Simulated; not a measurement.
# Charge transition levels of the N on the O site in ZrO₂, term by term

These are results of an electronic-structure code, DFT PBE, scalar-relativistic, plane waves, PAW, not measurements. Settings: 420 eV cutoff, 2×2×2 k-mesh, shifted by half a step, Gaussian smearing of 0.01 eV, collinear spin in charge 0 alone.

Host crystal, relaxed:

```
Zr O
1.0
     5.32379    0.00000    0.00000
     0.00000    5.09810    0.00000
     0.00000    0.00000    5.12797
Zr O
4 8
Direct
  0.03060 0.73424 0.74990
  0.53060 0.26576 0.74990
  0.96940 0.26576 0.24990
  0.46940 0.73424 0.24990
  0.22600 0.46540 0.50149
  0.36446 0.93496 0.60461
  0.86446 0.06504 0.60461
  0.72600 0.53460 0.50149
  0.13554 0.93496 0.10461
  0.77400 0.53460 0.00149
  0.63554 0.06504 0.10461
  0.27400 0.46540 0.00149
```

The N on the O site was set at (0.226, 0.465, 0.501) of the host cell, in a supercell of 48 sites (557 Å³), relaxed at fixed cell in each charge q. In charge +1 some atom moved by up to 0.8 Å, so the relaxed defect can differ in kind from the start: near the site, 2 Zr at 2.14 Å, 1 Zr at 2.29 Å, 1 Zr at 2.30 Å, 1 O at 2.56 Å became 1 O at 1.53 Å, 1 Zr at 2.10 Å, 1 Zr at 2.26 Å, 1 Zr at 2.32 Å, 1 O at 2.49 Å, 1 O at 2.56 Å, 1 O at 2.63 Å, 1 O at 2.96 Å (charge +1). The host's Kohn–Sham gap is 3.85 eV and its static dielectric constant 29.0 (mean). For each charge: the supercell's free energy over the neutral one with q electrons exchanged at the valence band top, F(q) − F(0) + qE_v; the image-charge term; and the term that aligns the potential far from the defect with the host's.

```json
{"q": "+1", "F(q) − F(0) + qE_v (eV)": "-0.943", "image charge (eV)": "0.088", "alignment (eV)": "-0.002"}
{"q": "0", "F(q) − F(0) + qE_v (eV)": "0.000", "image charge (eV)": "0.000", "alignment (eV)": "0.000"}
{"q": "-1", "F(q) − F(0) + qE_v (eV)": "0.406", "image charge (eV)": "0.088", "alignment (eV)": "-0.017"}
```

Problem. Add the terms and find the levels between neighbouring charges, ε(q/q′) = [A(q′) − A(q)]/(q − q′), with and without the two corrections.

Solution. A(q): -0.857 eV for +1, 0.000 eV for 0, 0.477 eV for -1.
```json
{"level": "(+1/0)", "corrected (eV over E_v)": "0.86", "uncorrected (eV)": "0.94"}
{"level": "(0/-1)", "corrected (eV over E_v)": "0.48", "uncorrected (eV)": "0.41"}
```

As a check, a point charge in a simple cubic cell of this volume has q²αe²/(2εL) = 0.086 q² eV (e² = 14.40 eV Å, α = 2.837, L = 8.23 Å); the shape of the real cell and the anisotropy of ε can change it somewhat. The term grows as q², so it pushes donor levels down and acceptor levels up.

Problem. Which of these charges is lowest with the Fermi level at the valence band top, at mid-gap and at the conduction band bottom?

Solution. The line A(q) + qE_F that lies lowest gives the charge: +1 at E_F = 0.00 eV, -1 at E_F = 1.93 eV, -1 at E_F = 3.85 eV. The level (+1/0) lies above (0/-1), so charge 0 is never the lowest: a negative-U pattern, with a direct (+1/-1) level at 0.67 eV. Charges beyond those computed could lie lower near the band edges.

Problem. The neutral defect forms at 5.45 eV with atoms taken from and returned to the elements. What are the formation energies at those three Fermi levels, and what share of sites would hold the defect at 1200 K with E_F at mid-gap, if the host still stood at that temperature?

Solution. E_f = E_f(0) + A(q) + qE_F = 4.59, 4.00, 2.08 eV. In the dilute limit the share is exp(−E_f/k_BT) = exp(−4.002/0.1034) = 1.6×10⁻¹⁷, leaving out degeneracy and vibrational entropy. Both elements stand at their elemental potentials, a limit that the host or competing compounds often put out of reach. The small cell and the narrow Kohn–Sham gap leave errors of tenths of an eV or more, which change the share by orders of magnitude.

Nitrogen on the oxygen site acts as an acceptor over most of the gap: with one valence electron fewer than oxygen, it takes up an electron to fill its 2p shell as N³⁻. Both levels lie low in the gap, and the +1 state is favoured only below 0.67 eV. The inverted order is already present without the corrections, which narrow the separation but don't create it.

The likely cause is the relaxation in charge +1, where an oxygen moves to 1.53 Å from nitrogen. This suggests that the two holes pair in an N–O antibonding orbital, leaving a unit isoelectronic with peroxide. The distance is long for an N–O single bond, so the bond is probably weak, yet its formation can outweigh the repulsion between the holes. The positive state is thus better seen as a hole-trapping N–O complex than as a simple substitutional donor. Whether the neutral defect also has a lower-lying N–O bonded minimum, which would weaken or remove the negative U, remains open.

Time and hardware: 7 of the runs behind this (inputs of 2 to 48 atoms) took 4 s to 9 min of wall time each (median 39 s), on 1 to 4 threads of Arm Neoverse V1 or Arm Neoverse V2 (where recorded). For example: PBE single point, 19 s on 4 threads; PBE relaxation (3 runs), 2.9 to 9 min each on 4 threads. Launch command of the longest: `dft run input.yaml --threads 4 --pin off --max-ram 10240MiB --backend cpu --events-out ev --progress --plain --runs-dir out`. The times give a sense of scale, and aren't a controlled comparison. Some machines were shared with other jobs. The program was a development build.
